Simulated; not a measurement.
# SrBi3 (Pm-3m): settings compared

One crystal, SrBi3, is run at these levels: PBE, PBE+D3(BJ); tasks: single point, relaxation of cell and atoms.

Program: an electronic-structure code. These are calculated values, not measurements. Logs are shortened: lines on timing, memory, paths and dates and some standing lists are left out, and cuts for length are marked.

### Step 1. The crystal as given

It takes space group Pm-3m (No. 221, cubic). The conventional cell has a = 5.052 Å, b = 5.052 Å, c = 5.052 Å, α = 90.00°, β = 90.00°, γ = 90.00°. Bi (site symmetry 4/mmm) is surrounded by 8 Bi at 3.57 Å and 4 Sr at 3.57 Å. Sr (site symmetry m-3m) is surrounded by 12 Bi at 3.57 Å.

The cell is a database's computed one.

### Step 2. Single point, PBE (strained by +1 %)

Input file input.yaml:

```yaml
crystal:
  lattice:
    - [5.1027412607, 0.0, 0.0]
    - [0.0, 5.05221907, 0.0]
    - [0.0, 0.0, 5.05221907]
  atoms:
    - { symbol: Bi, position: [0.0, 0.5, 0.5] }
    - { symbol: Bi, position: [0.5, 0.0, 0.5] }
    - { symbol: Bi, position: [0.5, 0.5, 0.0] }
    - { symbol: Sr, position: [0.0, 0.0, 0.0] }
hamiltonian:
  xc: pbe
  pseudopotentials: { kind: paw }
kpoints:
  mp_grid: { grid: [4, 4, 4] }
scf:
  occupations: { method: fermi_dirac, width: 0.05 }
output:
  forces: true
  stress: true
  eigenvalues: true
```

Potentials or basis: built-in PAW.

On the command line:

```sh
dft run input.yaml --threads 2 --pin off --max-ram 5632MiB --backend cpu --events-out ev --progress --plain --runs-dir out
```

The program printed:

```text
Warning: RAYON_NUM_THREADS=2 ignored (pool sized by the plan → 2); use --threads N
Engine: dft, aarch64-unknown-linux-gnu
Pseudopotentials: kind: paw
Pseudopotential: Bi, paw, valence charge 15, recommended cutoff 420 eV (normal), Bi.paw
Pseudopotential: Sr, paw, valence charge 10, recommended cutoff 420 eV (normal), Sr.paw
Functional definition: PBE
  parameter kappa = 0.804
  parameter beta = 0.06672455060314922
  exchange = pbe_x(kappa = kappa, mu = beta*pi^2/3)
  correlation = pbe_c(beta = beta)
Crystal: 4 atoms, lattice volume = 130.247 Å³
Basis set: ecut = 420 eV, 2525 PW (Γ), exchange–correlation on 72×72×72 points (8 copies of the dense FFT grid, shifted against one another)
Bands: 33, of which v1, the nominal top of the filled ones, is band 28 counted from 1 (27 counted from 0)
Symmetry: 16 space group operations
Space group: P4/mmm (ITA 123), of the structure as read, at distance tolerance 5.1e-5 Å
k-points: 18 of 64
Non-local potential: Bi, projectors of the file, l = 0: 2, l = 1: 2, l = 2: 2, l = 3: 2
Non-local potential: Sr, projectors of the file, l = 0: 3, l = 1: 2, l = 2: 2
PAW form: soft (Blöchl's): semilocal exchange-correlation on the pseudo side does not see the compensation charge
PAW one-centre angular grid: Bi, 590 points (default); XC on 64 Gauss nodes
PAW one-centre angular grid: Sr, 110 points (default); XC on 64 Gauss nodes
Initial density: superposition of atomic densities (neutral atoms: chi_scale 0, normalization atom), corrected by the library's trained network
Initial wavefunctions: pseudopotential atomic-orbital guess
Functional: x = pbe(κ = 0.804, μ = 0.2195149727645171), c = pbe(β = 0.06672455060314922)
SCF iter   1: F=—  HF=-40735.789678 eV  |F-HF|=—  |Δ(HF+E_count)|=         —  Δρ=1.63e-3  dr2=6.63e-3  ethr=1.77e-3  ⟨swp⟩=8.9  Hψ=2991  notcnv=0
preconditioner: auto → Resta (q_TF=auto, 2.363 Å⁻¹)  ε∞=2.6  [insulator: Δε(μ)=0.290 eV  Ē_g=18.746 eV  σ=0.050 eV  W_gap=0.55  n_scr=26 (ndim 8)  ℏωp=23.7 eV  f_vac=0.000  D(μ)=1.30/eV (n_scr^D=6)  ε∞_Penn≈2.6]
SCF iter   2: F=—  HF=-40735.788018 eV  |F-HF|=—  |Δ(HF+E_count)|=   1.66e-3  Δρ=8.06e-4  dr2=1.16e-3  ethr=1.21e-5  ⟨swp⟩=2.1  Hψ=1235  notcnv=0
SCF iter   3: F=—  HF=-40735.788084 eV  |F-HF|=—  |Δ(HF+E_count)|=   6.56e-5  Δρ=2.91e-4  dr2=1.44e-4  ethr=2.11e-6  ⟨swp⟩=2.3  Hψ=852  notcnv=0
SCF iter   4: F=—  HF=-40735.788106 eV  |F-HF|=—  |Δ(HF+E_count)|=   2.19e-5  Δρ=8.07e-5  dr2=8.99e-6  ethr=2.62e-7  ⟨swp⟩=2.2  Hψ=786  notcnv=0
SCF iter   5: F=—  HF=-40735.788027 eV  |F-HF|=—  |Δ(HF+E_count)|=   7.84e-5  Δρ=1.24e-5  dr2=2.46e-7  ethr=1.63e-8  ⟨swp⟩=2.0  Hψ=1083  notcnv=0
SCF iter   6: F=-40735.788027 eV  HF=-40735.788027 eV  |F-HF|=1.25e-8  |Δ(HF+E_count)|=   4.78e-8  Δρ=3.79e-6  dr2=2.92e-8  ethr=1.82e-10  ⟨swp⟩=7.7  Hψ=2736  notcnv=0
SCF 1 converged in 6 iterations: F = -40735.788027 eV  dr2 = 2.92e-8
SCF converged after 6 iterations
Free energy (F): -40735.788027 eV
Harris-Foulkes:  -40735.788027 eV  (|F-HF|=1.25e-8)
Internal energy: -40735.777838 eV  (E = F + TS)
E sigma→0 (E₀):  -40735.782933 eV
Entropy (-TS):   -0.010189 eV (-2.547 meV/atom)
Fermi energy:    10.518258 eV
--- Per-component energies (eV) ---
  E_band       = -365.002678
  E_kinetic    = 1152.437872
  E_local      = -5039.333917  (includes V_loc(G=0)·N_el)
  E_nonlocal   = 1879.067086
  E_hartree    = 1568.277852
  E_xc         = -627.478541
  E_vxc        = -595.344590  (∫ρ·V_xc dr)
  E_paw        = -34683.884061  (= ΣΔE_a)
  E_vpaw       = -898.387603  (= ΣTr[D̂ρ^β])
  E_aug_tail   = -0.001300  (compensation charges beyond the density's cutoff)
  E_ewald      = -4984.862830
  E_smearing   = -0.010189  (= −TS)
  E_closure    = -0.000000  (closes the sum)
  Σ components = -40735.788027   (vs F -40735.788027, Δ=0.00e0)
--- Forces (eV/Å), atoms counted from 1 ---
  atom   1  Bi     0.00000000     0.00000000     0.00000000
  atom   2  Bi     0.00000000     0.00000000     0.00000000
  atom   3  Bi    -0.00000000     0.00000000     0.00000000
  atom   4  Sr     0.00000000    -0.00000000     0.00000000
  max |Σ_I F_I| component: 1.26e-29 eV/Å
--- Stress (GPa, compression-positive) ---
        0.032116      -0.000000       0.000000
       -0.000000       0.085728       0.000000
        0.000000       0.000000       0.085728
  P = ⅓ Tr σ = 0.0679 GPa (0.679 kbar)
--- Band table (eV; the first three rows and the last of 18) ---
  k-point 0: bands = ["-25.1418", "-12.2267", "-12.2253", "-12.2187", "-12.2187", "-12.1265", "-12.1240", "-12.1138", "-12.1004", "-12.0936", "-12.0936", "-12.0780", "-12.0419", "-12.0419", "-12.0412", "-12.0075", "-7.1922", "-7.1875", "-7.1875", "-1.9193", "1.0686", "1.1202", "7.2213", "7.2850", "7.2850", "10.9954", "11.0025", "11.0025", "12.0496", "12.6203", "12.6919", "13.3048", "13.3048"]
  k-point 1: bands = ["-25.1415", "-12.2163", "-12.2136", "-12.1995", "-12.1942", "-12.1382", "-12.1235", "-12.1064", "-12.0960", "-12.0959", "-12.0953", "-12.0809", "-12.0675", "-12.0672", "-12.0418", "-12.0190", "-7.2102", "-7.1862", "-7.1813", "-1.6027", "0.5412", "1.1327", "7.4456", "7.5117", "7.7899", "9.6528", "10.1937", "10.2243", "11.4752", "12.7216", "12.7448", "13.2009", "13.3424"]
  k-point 2: bands = ["-25.1411", "-12.2139", "-12.1928", "-12.1581", "-12.1388", "-12.1349", "-12.1339", "-12.1333", "-12.1230", "-12.1028", "-12.0983", "-12.0919", "-12.0802", "-12.0794", "-12.0418", "-12.0360", "-7.2323", "-7.1802", "-7.1750", "-1.0011", "-0.2802", "1.1856", "7.7518", "7.8198", "8.6469", "8.9524", "9.5618", "9.6105", "10.0493", "12.2433", "12.3000", "13.5341", "14.0793"]
  k-point 17: bands = ["-25.1403", "-12.1894", "-12.1882", "-12.1882", "-12.1541", "-12.1541", "-12.1497", "-12.1334", "-12.1211", "-12.1211", "-12.1198", "-12.0778", "-12.0671", "-12.0295", "-12.0295", "-12.0218", "-7.2115", "-7.2098", "-7.2098", "0.0624", "0.0624", "0.0670", "5.6844", "6.9486", "6.9932", "6.9932", "11.9581", "13.8240", "13.8240", "13.8602", "13.9272", "13.9984", "14.4306"]
```

It took 2.4 s on 2 threads of Arm Neoverse V1, shared host; peak memory 0.46 GiB.

What came out:

| Quantity | Value |
| --- | --- |
| Free energy | -40735.7880 eV |
| Pressure | 0.1 GPa |
| Band gap on the k mesh | none (metal or under the smearing width) |

Caveat: spin-orbit coupling is left out, which moves the levels of the heavy elements.

### Step 3. Relaxation of cell and atoms, PBE

Edit input.yaml of step 2 so:

```diff
@@ -2,3 +2,3 @@
   lattice:
-    - [5.1027412607, 0.0, 0.0]
+    - [5.05221907, 0.0, 0.0]
     - [0.0, 5.05221907, 0.0]
@@ -21 +21,5 @@
   eigenvalues: true
+relax:
+  f_tol: 0.01
+  max_steps: 40
+  cell: { stress_tol: 0.05 }
```

Potentials or basis: built-in PAW.

On the command line:

```sh
dft run input.yaml --threads 2 --pin off --max-ram 5632MiB --backend cpu --events-out ev --progress --plain --runs-dir out
```

It took 4.7 s on 2 threads of Arm Neoverse V2, shared host; peak memory 0.39 GiB.

Results (log left out):

```
Free energy                            : -40735.7882 eV
Relaxed volume                         : 32.61 Å³/atom
Relaxed cell                           : a = 5.072 Å, b = 5.072 Å, c = 5.072 Å, α = 90.00°, β = 90.00°, γ = 90.00°
Space group after relaxing (to 0.05 Å) : Pm-3m (No. 221)
Energy gained by relaxing              : 0.6 meV/atom
Ionic steps                            : 4
Pressure after relaxing                : 0.0 GPa
Band gap on the k mesh                 : none (metal or under the smearing width)
```

Step by step:
```
step  energy change (eV)  largest force (eV/Å)  volume (Å³)
   1              0.0000                0.0000       128.96
   2             -0.0020                0.0000       130.77
   3             -0.0021                0.0000       130.45
   4             -0.0023                0.0000       130.45
```

Final structure:
```
Bi Sr
1.0
     5.07169    0.00000    0.00000
     0.00000    5.07169    0.00000
     0.00000    0.00000    5.07169
Bi Sr
3 1
Cartesian
  0.0000 2.5358 2.5358
  2.5358 0.0000 2.5358
  2.5358 2.5358 0.0000
  0.0000 0.0000 0.0000
```

Levels at points of the mesh, in eV from the Fermi level:
| k point | band 23 | band 24 | band 25 | band 26 | band 27 | band 28 | band 29 | band 30 | band 31 | band 32 |
| --- | --- | --- | --- | --- | --- | --- | --- | --- | --- | --- |
| (0.00, 0.00, 0.00) | -3.25 | -3.25 | -3.25 | 0.48 | 0.48 | 0.48 | 1.53 | 2.13 | 2.13 | 2.80 |
| (0.00, 0.00, -0.50) | -2.73 | -2.73 | -1.87 | -1.55 | -0.93 | -0.93 | -0.47 | 1.77 | 1.77 | 3.02 |
| (0.00, -0.50, -0.50) | -4.25 | -2.50 | -1.43 | -1.43 | -0.95 | -0.95 | -0.85 | 2.34 | 2.98 | 3.25 |
| (-0.50, -0.50, -0.50) | -4.83 | -3.54 | -3.54 | -3.54 | 1.43 | 3.33 | 3.33 | 3.33 | 3.40 | 3.40 |

Caveat: the plane-wave basis is chosen anew once the cell has moved, so the energies of steps on either side of that aren't comparable; spin-orbit coupling is left out, which moves the levels of the heavy elements.

### Step 4. Relaxation of cell and atoms, PBE+D3(BJ)

Edit input.yaml of step 3 so:

```diff
@@ -13,2 +13,3 @@
   pseudopotentials: { kind: paw }
+  dispersion: d3bj
 kpoints:
```

On the command line:

```sh
dft run input.yaml --threads 2 --pin off --max-ram 5632MiB --backend cpu --events-out ev --progress --plain --runs-dir out
```

It took 4.7 s on 2 threads of Arm Neoverse V2, shared host; peak memory 0.39 GiB.

Results (log left out):

```
Free energy                            : -40737.5937 eV
Relaxed volume                         : 31.04 Å³/atom
Relaxed cell                           : a = 4.989 Å, b = 4.989 Å, c = 4.989 Å, α = 90.00°, β = 90.00°, γ = 90.00°
Space group after relaxing (to 0.05 Å) : Pm-3m (No. 221)
Energy gained by relaxing              : 6.7 meV/atom
Ionic steps                            : 4
Pressure after relaxing                : 0.0 GPa
Band gap on the k mesh                 : none (metal or under the smearing width)
```

Step by step:
```tsv
step	energy change (eV)	largest force (eV/Å)	volume (Å³)
1	0.0000	0.0000	128.96
2	-0.0264	0.0000	123.02
3	-0.0277	0.0000	124.18
4	-0.0269	0.0000	124.18
```

Final structure:
```yaml
crystal:
  lattice:
    - [4.98903, 0.00000, 0.00000]
    - [0.00000, 4.98903, 0.00000]
    - [0.00000, 0.00000, 4.98903]
  atoms:
    - { symbol: Bi, position: [0.00000, 0.50000, 0.50000] }
    - { symbol: Bi, position: [0.50000, 0.00000, 0.50000] }
    - { symbol: Bi, position: [0.50000, 0.50000, 0.00000] }
    - { symbol: Sr, position: [0.00000, 0.00000, 0.00000] }
```

Levels at points of the mesh, in eV from the Fermi level:
```tsv
k point	band 24	band 25	band 26	band 27	band 28	band 29	band 30	band 31
(0.00, 0.00, 0.00)	-3.47	-3.47	0.45	0.45	0.45	1.52	2.09	2.09
(0.00, 0.00, -0.50)	-2.95	-1.89	-1.73	-1.01	-1.01	-0.52	1.80	1.80
(0.00, -0.50, -0.50)	-2.64	-1.58	-1.58	-0.98	-0.98	-0.97	2.38	2.96
(-0.50, -0.50, -0.50)	-3.75	-3.75	-3.75	1.46	3.51	3.51	3.51	3.56
```

Caveat: the plane-wave basis is chosen anew once the cell has moved, so the energies of steps on either side of that aren't comparable; spin-orbit coupling is left out, which moves the levels of the heavy elements; pairwise dispersion overbinds metals, which lowers pressure and volume.

### Step 5. Overview

```csv
task,level,cell,gap on the mesh (eV),pressure (GPa),relaxed volume (Å³/atom)
single point,PBE,strained by +1 %,none,0.1,-
relaxation of cell and atoms,PBE,relaxed,none,0.0,32.61
relaxation of cell and atoms,PBE+D3(BJ),relaxed,none,0.0,31.04
```

Alike in all rows: potentials or basis built-in PAW; no spin polarisation; k mesh 4 × 4 × 4; cutoff (eV) 420; smearing fermi-dirac 0.05 eV.

Caveats: spin-orbit coupling is left out, which moves the levels of the heavy elements; the plane-wave basis is chosen anew once the cell has moved, so the energies of steps on either side of that aren't comparable (some runs); pairwise dispersion overbinds metals, which lowers pressure and volume (some runs).

Total energies depend on the potentials used, so only differences within one code and one set of settings carry meaning.
